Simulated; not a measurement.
# K2Te: the cell at several levels of theory

Aim: relax the known phase of K2Te (Fm-3m) with 3 atoms a cell with PBE, r2SCAN, PBEsol, LDA and HSE06 and see how far the functionals disagree on the cell.

The runs shown are made with an electronic-structure code. PAW datasets, plane waves, zero pressure. No spin polarisation and no zero-point or thermal motion.

## Step 1: The system as given

Space group Fm-3m (No. 225), cubic; conventional cell a = 8.152 Å, 45.15 Å³ an atom. Around K lie 4 Te at 3.53 Å; around Te lie 8 K at 3.53 Å.

Coordinates:

```xyz
3
Lattice="0.0000 4.0760 4.0760 4.0760 0.0000 4.0760 4.0760 4.0760 0.0000" Properties=species:S:1:pos:R:3 pbc="T T T"
K     2.0380    2.0380    2.0380
K     6.1140    6.1140    6.1140
Te    0.0000    0.0000    0.0000
```

## Step 2: PBE: cell and atoms

input.yaml

```yaml
crystal:
  lattice:
    - [0.0, 4.076, 4.076]
    - [4.076, 0.0, 4.076]
    - [4.076, 4.076, 0.0]
  atoms:
    - { symbol: K, position: [0.25, 0.25, 0.25] }
    - { symbol: K, position: [0.75, 0.75, 0.75] }
    - { symbol: Te, position: [0.0, 0.0, 0.0] }
kpoints:
  mp_grid: { grid: [6, 6, 6] }
hamiltonian:
  xc: pbe
scf:
  occupations: { method: fermi_dirac, width: 0.02 }
relax:
  f_tol: 0.005
  cell: {}
output:
  write_density: true
  write_potential: true
  elf: true
  volumetric_format: npy
```

Started as:

```bash
$ dft run input.yaml --threads 2 --pin off --max-ram 2211MiB --backend cpu --events-out ev --progress --plain --runs-dir out
```

The log of the run, cut to the lines that bear on the results:

```text
Warning: RAYON_NUM_THREADS=2 ignored (pool sized by the plan → 2); use --threads N
[...]
Pseudopotentials: kind: paw
Pseudopotential: K, paw, valence charge 9, recommended cutoff 420 eV (normal), K.paw
Pseudopotential: Te, paw, valence charge 16, recommended cutoff 420 eV (normal), Te.paw
Functional definition: PBE
[...]
Crystal: 3 atoms, lattice volume = 135.436 Å³
Basis set: ecut = 420 eV, 2685 PW (Γ), exchange–correlation on 80×80×80 points (8 copies of the dense FFT grid, shifted against one another)
Bands: 21, of which v1, the nominal top of the filled ones, is band 17 counted from 1 (16 counted from 0)
Symmetry: 48 space group operations
Space group: Fm-3m (ITA 225), of the structure as read, at distance tolerance 5.1e-5 Å
[...]
       -0.000000       0.000000       0.010225
  P = ⅓ Tr σ = 0.0102 GPa (0.102 kbar)
--- Band table (eV; the first three rows and the last of 16) ---
[... band rows left out ...]
[...]
--- Relaxed structure (3 steps of the walk, 3 accepted, 1 SCFs on fresh bases) ---
  F+E_penalty+E_count = -10058.63450653 eV   max|allowed force component| = 5.050e-17 eV/Å   (the final SCF, on the basis selected at the relaxed cell)
  cell:  # Å, volume = 139.3516 Å³
    - [4.076297626316471e-34, 4.114913294834177, 4.114913294834177]
    - [4.114913294834177, 7.643058049343385e-35, 4.114913294834177]
    - [4.114913294834177, 4.114913294834177, 2.675070317270184e-34]
  atoms:
    - { symbol: K, position: [0.25, 0.25, 0.25] }
    - { symbol: K, position: [0.7499999999999999, 0.7499999999999999, 0.7499999999999999] }
    - { symbol: Te, position: [8.97431168544033e-35, -1.7407211514172195e-34, -1.8818163625594263e-34] }
```

Run time: 5.1 s. Hardware: 2 threads of Intel Xeon Platinum 8488C (Sapphire Rapids), shared host; peak memory 0.55 GiB.

Step by step:

```
step  energy change (meV/atom)  largest force (eV/Å)  pressure (GPa)  volume (Å³/atom)
   1                       0.0                0.0000            0.41            45.145
   2                      -1.1                0.0000            0.22            45.736
   3                      -1.6                0.0000            0.01            46.451
   4                      -1.7                0.0000            0.01            46.451
```

The table lists every geometry solved, with passes on a fresh basis, whose energies don't compare exactly with the rows above.

|  | before | after | change |
| --- | --- | --- | --- |
| a (Å) | 8.152 | 8.230 | +0.95 % |
| volume (Å³/atom) | 45.145 | 46.451 | +2.89 % |
| shortest distance (Å) | 3.530 | 3.564 | +0.95 % |
| space group | Fm-3m | Fm-3m | same |

Axes a, b and c in the maps are those of this run's conventional cell (a, b, c = 8.230, 8.230, 8.230 Å).

Density in a lattice plane of the grid's cell (edges 8.23 and 8.23 Å, at 0.250 of the third edge), which holds K.

Values in e/Å³, 12 rows by 12 columns:
```
0.03 0.03 0.04 0.07 0.04 0.03 0.03 0.03 0.04 0.07 0.04 0.03
0.02 0.04 0.49 1.76 0.49 0.04 0.02 0.04 0.49 1.76 0.49 0.04
0.01 0.07 1.76 4.21 1.76 0.07 0.01 0.07 1.76 4.21 1.76 0.07
0.02 0.04 0.49 1.76 0.49 0.04 0.02 0.04 0.49 1.76 0.49 0.04
0.03 0.03 0.04 0.07 0.04 0.03 0.03 0.03 0.04 0.07 0.04 0.03
0.04 0.03 0.02 0.01 0.02 0.03 0.04 0.03 0.02 0.01 0.02 0.03
0.03 0.03 0.04 0.07 0.04 0.03 0.03 0.03 0.04 0.07 0.04 0.03
0.02 0.04 0.49 1.76 0.49 0.04 0.02 0.04 0.49 1.76 0.49 0.04
0.01 0.07 1.76 4.21 1.76 0.07 0.01 0.07 1.76 4.21 1.76 0.07
0.02 0.04 0.49 1.76 0.49 0.04 0.02 0.04 0.49 1.76 0.49 0.04
0.03 0.03 0.04 0.07 0.04 0.03 0.03 0.03 0.04 0.07 0.04 0.03
0.04 0.03 0.02 0.01 0.02 0.03 0.04 0.03 0.02 0.01 0.02 0.03
```
Columns run along the first of these edges and rows up along the second, over one cell in 12 and 12 even steps from the bottom left corner. Atoms in the plane (fractional): K at (0.25, 0.25), K at (0.75, 0.75), K at (0.25, 0.75), K at (0.75, 0.25).

ELF in the same plane.

Values, 12 rows by 12 columns:
```
0.47 0.15 0.04 0.14 0.03 0.15 0.47 0.15 0.04 0.14 0.03 0.15
0.08 0.04 0.75 0.88 0.75 0.03 0.08 0.04 0.75 0.88 0.75 0.03
0.01 0.14 0.88 0.61 0.88 0.14 0.01 0.14 0.88 0.61 0.88 0.14
0.08 0.03 0.75 0.88 0.75 0.04 0.08 0.03 0.75 0.88 0.75 0.04
0.47 0.15 0.03 0.14 0.04 0.15 0.47 0.15 0.03 0.14 0.04 0.15
0.61 0.47 0.08 0.01 0.08 0.47 0.61 0.47 0.08 0.01 0.08 0.47
0.47 0.15 0.04 0.14 0.03 0.15 0.47 0.15 0.04 0.14 0.03 0.15
0.08 0.04 0.75 0.88 0.75 0.03 0.08 0.04 0.75 0.88 0.75 0.03
0.01 0.14 0.88 0.61 0.88 0.14 0.01 0.14 0.88 0.61 0.88 0.14
0.08 0.03 0.75 0.88 0.75 0.04 0.08 0.03 0.75 0.88 0.75 0.04
0.47 0.15 0.03 0.14 0.04 0.15 0.47 0.15 0.03 0.14 0.04 0.15
0.61 0.47 0.08 0.01 0.08 0.47 0.61 0.47 0.08 0.01 0.08 0.47
```
Columns run along the first of these edges and rows up along the second, over one cell in 12 and 12 even steps from the bottom left corner. Atoms in the plane (fractional): K at (0.25, 0.25), K at (0.75, 0.75), K at (0.25, 0.75), K at (0.75, 0.25).

Both are smooth fields of the valence electrons: close to the nuclei they are not physical.

Outside the cores ELF peaks at 0.77 beside Te, off the lines to its neighbours, 1.4 Å from Te.

## Step 3: r2SCAN: cell and atoms

Start: the result of step 2.

input.yaml

```yaml
crystal:
  lattice:
    - [0.0, 4.1149132948, 4.1149132948]
    - [4.1149132948, 0.0, 4.1149132948]
    - [4.1149132948, 4.1149132948, 0.0]
  atoms:
    - { symbol: K, position: [0.25, 0.25, 0.25] }
    - { symbol: K, position: [0.75, 0.75, 0.75] }
    - { symbol: Te, position: [0.0, 0.0, 0.0] }
kpoints:
  mp_grid: { grid: [6, 6, 6] }
hamiltonian:
  xc: r2scan
scf:
  occupations: { method: fermi_dirac, width: 0.02 }
relax:
  f_tol: 0.005
  cell: {}
```

Started as:

```bash
$ dft run input.yaml --threads 2 --pin off --max-ram 2211MiB --backend cpu --events-out ev --progress --plain --runs-dir out
```

The log of the run:

```text
Warning: RAYON_NUM_THREADS=2 ignored (pool sized by the plan → 2); use --threads N
Engine: dft, x86_64-unknown-linux-gnu
[... 1 set-up line as earlier in the session ...]
Pseudopotential: K, paw, valence charge 9, recommended cutoff 500 eV (meta_gga), K.paw
Pseudopotential: Te, paw, valence charge 16, recommended cutoff 500 eV (meta_gga), Te.paw
Functional definition: r2SCAN
  parameter k0 = 0.174
  parameter k1 = 0.065
  parameter a1 = 4.9479
  exchange = r2scan_x(k0 = k0, k1 = k1, a1 = a1)
  correlation = r2scan_c
Crystal: 3 atoms, lattice volume = 139.352 Å³
Basis set: ecut = 500 eV, 3527 PW (Γ), exchange–correlation on 180×180×180 points (64 copies of the dense FFT grid, shifted against one another)
Bands: 21, of which v1, the nominal top of the filled ones, is band 17 counted from 1 (16 counted from 0)
[... 1 set-up line as earlier in the session ...]
Space group: Fm-3m (ITA 225), of the structure as read, at distance tolerance 5.2e-5 Å
k-points: 16 of 216
Non-local potential: K, projectors of the file, l = 0: 3, l = 1: 2, l = 2: 2
Non-local potential: Te, projectors of the file, l = 0: 2, l = 1: 2, l = 2: 2, l = 3: 2
PAW form: soft (Blöchl's): semilocal exchange-correlation on the pseudo side does not see the compensation charge
PAW frozen core: K, regenerated for the run's functional (the file was generated under x = pbe(κ = 0.804, μ = 0.2195149727645171), c = pbe(β = 0.06672455060314922))
PAW frozen core: Te, regenerated for the run's functional (the file was generated under x = pbe(κ = 0.804, μ = 0.2195149727645171), c = pbe(β = 0.06672455060314922))
PAW one-centre angular grid: K, 302 points (default); XC on 160 Gauss nodes
PAW one-centre angular grid: Te, 590 points (default); XC on 160 Gauss nodes
Initial density: superposition of atomic densities (neutral atoms: chi_scale 0, normalization atom), corrected by the library's trained network
Initial wavefunctions: pseudopotential atomic-orbital guess
Functional: x = r2scan, c = r2scan; τ floored in thin density (d = 2e-4 eV/Å³)
SCF iter   1: F=—  HF=-10083.440186 eV  |F-HF|=—  |Δ(HF+E_count)|=         —  Δρ=2.60e-3  dr2=7.79e-3  dr2_τ=1.45e-3  ethr=1.77e-3  ⟨swp⟩=6.9  Hψ=1908  notcnv=0
preconditioner: auto → none  [insulator: Δε(μ)=2.647 eV  Ē_g=14.204 eV  σ=0.020 eV  W_gap=1.00  n_scr=14 (ndim 8)  ℏωp=14.1 eV  f_vac=0.195  D(μ)=0.00/eV (n_scr^D=0)  ε∞_Penn≈2.0]
SCF iter   2: F=—  HF=-10083.458740 eV  |F-HF|=—  |Δ(HF+E_count)|=   1.86e-2  Δρ=1.17e-3  dr2=9.32e-4  dr2_τ=8.23e-5  ethr=2.29e-5  ⟨swp⟩=3.9  Hψ=824  notcnv=0
SCF iter   3: F=—  HF=-10083.459152 eV  |F-HF|=—  |Δ(HF+E_count)|=   4.13e-4  Δρ=4.68e-4  dr2=1.62e-4  dr2_τ=9.84e-6  ethr=2.74e-6  ⟨swp⟩=2.1  Hψ=673  notcnv=0
SCF iter   4: F=—  HF=-10083.459244 eV  |F-HF|=—  |Δ(HF+E_count)|=   9.20e-5  Δρ=1.04e-4  dr2=6.01e-6  dr2_τ=1.45e-6  ethr=4.76e-7  ⟨swp⟩=2.1  Hψ=408  notcnv=0
SCF iter   5: F=—  HF=-10083.459304 eV  |F-HF|=—  |Δ(HF+E_count)|=   5.99e-5  Δρ=1.05e-5  dr2=1.41e-7  dr2_τ=4.17e-8  ethr=1.77e-8  ⟨swp⟩=2.0  Hψ=608  notcnv=0
SCF iter   6: F=-10083.459304 eV  HF=-10083.459304 eV  |F-HF|=7.61e-9  |Δ(HF+E_count)|=   1.33e-7  Δρ=2.98e-6  dr2=4.33e-9  dr2_τ=1.17e-9  ethr=2.94e-10  ⟨swp⟩=4.9  Hψ=1124  notcnv=0
SCF 1 converged in 6 iterations: F = -10083.459304 eV  dr2 = 4.33e-9
relax step   1: F+E_penalty+E_count = -10083.45930431 eV  Δ(F+E_penalty+E_count) = +0.000e0 eV  max|allowed force component| = 9.637e-18 eV/Å  Δτ_max = 0.0000 Å  P = -0.237 GPa  Ω = 139.352 Å³  (6 SCF iters, dr2 threshold 1.00e-7 eV, accepted)
Crystal: 3 atoms, lattice volume = 138.288 Å³
Initial density: handed on by an earlier stage of this run
Initial wavefunctions: those handed on with the density
iter 1 solved again at ethr=4.64e-8 eV; its pass at ethr=3.10e-3 eV (dr2=1.58e-5 eV) is discarded
SCF iter   1: F=—  HF=-10083.459185 eV  |F-HF|=—  |Δ(HF+E_count)|=         —  Δρ=9.64e-5  dr2=2.14e-5  dr2_τ=6.85e-4  ethr=4.64e-8  ⟨swp⟩=3.0  Hψ=1994  notcnv=0
automatic band count: iteration 1 solves 20 bands in place of 21: the levels show a gap, and the empty bands left out lie too high to hold charge; the band table lists the bands solved (type scf.n_extra_bands for more)
preconditioner: auto → none  [insulator: Δε(μ)=2.569 eV  Ē_g=13.920 eV  σ=0.020 eV  W_gap=1.00  n_scr=14 (ndim 8)  ℏωp=14.1 eV  f_vac=0.196  D(μ)=0.00/eV (n_scr^D=0)  ε∞_Penn≈2.0]
SCF iter   2: F=—  HF=-10083.460601 eV  |F-HF|=—  |Δ(HF+E_count)|=   1.42e-3  Δρ=8.57e-5  dr2=1.86e-5  dr2_τ=3.05e-7  ethr=4.64e-8  ⟨swp⟩=3.0  Hψ=690  notcnv=0
SCF iter   3: F=—  HF=-10083.460602 eV  |F-HF|=—  |Δ(HF+E_count)|=   6.72e-7  Δρ=4.05e-5  dr2=5.84e-6  dr2_τ=2.42e-7  ethr=4.64e-8  ⟨swp⟩=3.9  Hψ=681  notcnv=0
SCF iter   4: F=—  HF=-10083.460601 eV  |F-HF|=—  |Δ(HF+E_count)|=   1.02e-6  Δρ=2.72e-5  dr2=2.40e-6  dr2_τ=8.09e-8  ethr=1.72e-8  ⟨swp⟩=2.0  Hψ=375  notcnv=0
SCF iter   5: F=—  HF=-10083.460601 eV  |F-HF|=—  |Δ(HF+E_count)|=   2.80e-7  Δρ=1.42e-5  dr2=7.11e-7  dr2_τ=1.20e-8  ethr=7.06e-9  ⟨swp⟩=2.0  Hψ=364  notcnv=0
SCF iter   6: F=-10083.460600 eV  HF=-10083.460601 eV  |F-HF|=6.89e-8  |Δ(HF+E_count)|=   1.15e-7  Δρ=6.01e-6  dr2=1.18e-7  dr2_τ=3.10e-9  ethr=4.13e-10  ⟨swp⟩=3.0  Hψ=1191  notcnv=0
SCF 2 converged in 6 iterations: F = -10083.460600 eV  dr2 = 1.18e-7
relax step   2: F+E_penalty+E_count = -10083.46060047 eV  Δ(F+E_penalty+E_count) = -1.296e-3 eV  max|allowed force component| = 3.392e-17 eV/Å  Δτ_max = 0.0000 Å  P = -0.134 GPa  Ω = 138.288 Å³  energy of the carried Pulay correction = +6.112e-5 eV  (6 SCF iters, dr2 threshold 1.41e-7 eV, accepted)
Crystal: 3 atoms, lattice volume = 136.923 Å³
Basis set: ecut = 500 eV, 3479 PW (Γ), exchange–correlation on 180×180×180 points (64 copies of the dense FFT grid, shifted against one another)
iter 1 solved again at ethr=7.12e-8 eV; its pass at ethr=3.10e-3 eV (dr2=2.42e-5 eV) is discarded
SCF iter   1: F=—  HF=-10083.458934 eV  |F-HF|=—  |Δ(HF+E_count)|=         —  Δρ=1.22e-4  dr2=3.36e-5  dr2_τ=1.15e-3  ethr=7.12e-8  ⟨swp⟩=3.0  Hψ=1989  notcnv=0
automatic band count: iteration 1 solves 20 bands in place of 21: the levels show a gap, and the empty bands left out lie too high to hold charge; the band table lists the bands solved (type scf.n_extra_bands for more)
preconditioner: auto → none  [insulator: Δε(μ)=2.593 eV  Ē_g=13.930 eV  σ=0.020 eV  W_gap=1.00  n_scr=14 (ndim 8)  ℏωp=14.2 eV  f_vac=0.195  D(μ)=0.00/eV (n_scr^D=0)  ε∞_Penn≈2.0]
SCF iter   2: F=—  HF=-10083.461239 eV  |F-HF|=—  |Δ(HF+E_count)|=   2.31e-3  Δρ=1.12e-4  dr2=3.11e-5  dr2_τ=5.09e-7  ethr=7.12e-8  ⟨swp⟩=3.0  Hψ=700  notcnv=0
SCF iter   3: F=—  HF=-10083.461241 eV  |F-HF|=—  |Δ(HF+E_count)|=   2.10e-6  Δρ=5.72e-5  dr2=1.20e-5  dr2_τ=4.51e-7  ethr=7.12e-8  ⟨swp⟩=3.0  Hψ=617  notcnv=0
SCF iter   4: F=—  HF=-10083.461238 eV  |F-HF|=—  |Δ(HF+E_count)|=   2.57e-6  Δρ=3.67e-5  dr2=4.46e-6  dr2_τ=1.34e-7  ethr=3.54e-8  ⟨swp⟩=2.0  Hψ=372  notcnv=0
SCF iter   5: F=—  HF=-10083.461238 eV  |F-HF|=—  |Δ(HF+E_count)|=   6.05e-7  Δρ=1.69e-5  dr2=9.95e-7  dr2_τ=1.68e-8  ethr=1.31e-8  ⟨swp⟩=2.0  Hψ=369  notcnv=0
SCF iter   6: F=—  HF=-10083.461237 eV  |F-HF|=—  |Δ(HF+E_count)|=   1.58e-7  Δρ=6.64e-6  dr2=1.42e-7  dr2_τ=3.69e-9  ethr=2.93e-9  ⟨swp⟩=2.0  Hψ=382  notcnv=0
SCF iter   7: F=-10083.461237 eV  HF=-10083.461237 eV  |F-HF|=3.96e-9  |Δ(HF+E_count)|=   1.93e-8  Δρ=1.48e-6  dr2=7.08e-9  dr2_τ=1.73e-10  ethr=1.33e-10  ⟨swp⟩=3.0  Hψ=1212  notcnv=0
SCF 3 converged in 7 iterations: F = -10083.461237 eV  dr2 = 7.08e-9
relax step   3: F+E_penalty+E_count = -10083.46123746 eV  Δ(F+E_penalty+E_count) = -6.370e-4 eV  max|allowed force component| = 4.009e-17 eV/Å  Δτ_max = 0.0000 Å  P = +0.004 GPa  Ω = 136.923 Å³  energy of the carried Pulay correction = +1.402e-4 eV  (7 SCF iters, dr2 threshold 4.51e-8 eV, accepted)
Initial wavefunctions: pseudopotential atomic-orbital guess (no wavefunctions were taken with the density)
iter 1 solved again at ethr=1.42e-7 eV; its pass at ethr=3.10e-3 eV (dr2=4.84e-5 eV) is discarded
SCF iter   1: F=—  HF=-10083.461046 eV  |F-HF|=—  |Δ(HF+E_count)|=         —  Δρ=1.71e-5  dr2=4.47e-8  dr2_τ=2.02e-7  ethr=1.42e-7  ⟨swp⟩=3.1  Hψ=2728  notcnv=0
preconditioner: auto → none  [insulator: Δε(μ)=2.591 eV  Ē_g=14.199 eV  σ=0.020 eV  W_gap=1.00  n_scr=14 (ndim 8)  ℏωp=14.2 eV  f_vac=0.195  D(μ)=0.00/eV (n_scr^D=0)  ε∞_Penn≈2.0]
SCF iter   2: F=—  HF=-10083.461096 eV  |F-HF|=—  |Δ(HF+E_count)|=   4.99e-5  Δρ=8.60e-6  dr2=1.02e-8  dr2_τ=9.88e-9  ethr=1.31e-10  ⟨swp⟩=2.9  Hψ=661  notcnv=0
SCF iter   3: F=—  HF=-10083.461096 eV  |F-HF|=—  |Δ(HF+E_count)|=   2.45e-8  Δρ=1.74e-6  dr2=1.67e-9  dr2_τ=4.57e-10  ethr=3.00e-11  ⟨swp⟩=2.0  Hψ=528  notcnv=0
SCF iter   4: F=-10083.461096 eV  HF=-10083.461096 eV  |F-HF|=1.64e-11  |Δ(HF+E_count)|=  5.20e-10  Δρ=1.10e-7  dr2=5.31e-12  dr2_τ=4.91e-12  ethr=1.00e-12  ⟨swp⟩=4.4  Hψ=1826  notcnv=0
SCF 4 converged in 4 iterations: F = -10083.461096 eV  dr2 = 5.31e-12
relax step   4: F+E_penalty+E_count = -10083.46109609 eV  Δ(F+E_penalty+E_count) = +1.414e-4 eV  max|allowed force component| = 4.433e-17 eV/Å  Δτ_max = 0.0000 Å  P = +0.004 GPa  Ω = 136.923 Å³  stress off target by 3.63e-3 GPa  SCF on the basis re-selected at this cell (its energy is not comparable with the rows above)  (4 SCF iters)
basis re-selected at this cell: Δ(F+E_penalty+E_count) = +1.414e-4 eV, ΔP = -0.001 GPa vs the last step (what re-selecting the basis moved, of the pressure what is left beyond the Pulay correction that the steps carried, after the strain that the cell walked since its last selection, with what the two solves' SCF thresholds leave and, on support functions, any second-order correction that the steps lacked; it is no measure of the basis error at this ecutwfc). This SCF's stress stands 3.63e-3 GPa from its target on what of the cell is left free (relax.cell.stress_tol is 5.00e-2 GPa) and its largest allowed force component is 4.43e-17 eV/Å (relax.f_tol is 5.00e-3 eV/Å): within both
SCF converged after 4 iterations
Free energy (F): -10083.461096 eV
Harris-Foulkes:  -10083.461096 eV  (|F-HF|=1.64e-11)
Internal energy: -10083.461096 eV  (E = F + TS)
E sigma→0 (E₀):  -10083.461096 eV
Fermi energy:    3.611772 eV
--- Per-component energies (eV) ---
  E_band       = -575.107900
  E_kinetic    = 688.686514
  E_local      = -3104.927677  (includes V_loc(G=0)·N_el)
  E_nonlocal   = -284.624025
  E_hartree    = 1512.282067
  E_xc         = -383.427062
  E_vxc        = -484.753940  (∫ρ·V_xc dr)
  E_paw        = -6263.044519  (= ΣΔE_a)
  E_vpaw       = -443.284430  (= ΣTr[D̂ρ^β])
  E_aug_tail   = -0.000042  (compensation charges beyond the density's cutoff)
  E_vtau       = 29.231505  (kinetic-family band-sum trace: ∫τ·v_τ [+ j·A + Jᵃ·Aᵃ] dr)
  E_ewald      = -2248.298837
  E_core_change = -0.107515  (= ΣΔE_core)
  E_smearing   = -0.000000  (= −TS)
  E_closure    = 0.000000  (closes the sum)
  Σ components = -10083.461096   (vs F -10083.461096, Δ=0.00e0)
--- Forces (eV/Å), atoms counted from 1 ---
  atom   1  K     -0.00000000     0.00000000     0.00000000
  atom   2  K     -0.00000000    -0.00000000    -0.00000000
  atom   3  Te    -0.00000000     0.00000000    -0.00000000
  max |Σ_I F_I| component: 1.39e-17 eV/Å
--- Stress (GPa, compression-positive) ---
        0.003634       0.000000      -0.000000
        0.000000       0.003634       0.000000
       -0.000000       0.000000       0.003634
  P = ⅓ Tr σ = 0.0036 GPa (0.036 kbar)
--- Relaxed structure (3 steps of the walk, 3 accepted, 1 SCFs on fresh bases) ---
  F+E_penalty+E_count = -10083.46109609 eV   max|allowed force component| = 4.433e-17 eV/Å   (the final SCF, on the basis selected at the relaxed cell)
  cell:  # Å, volume = 136.9233 Å³
    - [7.085751733245429e-35, 4.090871061830135, 4.090871061830135]
    - [4.090871061830135, 2.722839430078581e-34, 4.090871061830135]
    - [4.090871061830135, 4.090871061830135, -1.1225741509973096e-34]
  atoms:
    - { symbol: K, position: [0.25, 0.25, 0.25] }
    - { symbol: K, position: [0.7499999999999999, 0.7499999999999999, 0.7499999999999999] }
    - { symbol: Te, position: [-5.947964867413008e-35, -8.450660467362779e-36, 8.093132524512784e-35] }
```

It took 13 s on 2 threads of Intel Xeon Platinum 8488C (Sapphire Rapids), shared host; peak memory 0.92 GiB.

Ionic steps:

```
step  energy change (meV/atom)  largest force (eV/Å)  pressure (GPa)  volume (Å³/atom)
   1                       0.0                0.0000           -0.24            46.451
   2                      -0.4                0.0000           -0.13            46.096
   3                      -0.6                0.0000            0.00            45.641
   4                      -0.6                0.0000            0.00            45.641
```

The table lists every geometry solved, with passes on a fresh basis, whose energies don't compare exactly with the rows above.

|  | before | after | change |
| --- | --- | --- | --- |
| a (Å) | 8.230 | 8.182 | -0.58 % |
| volume (Å³/atom) | 46.451 | 45.641 | -1.74 % |
| shortest distance (Å) | 3.564 | 3.543 | -0.58 % |
| space group | Fm-3m | Fm-3m | same |

(Continued in part 2 of 3.)
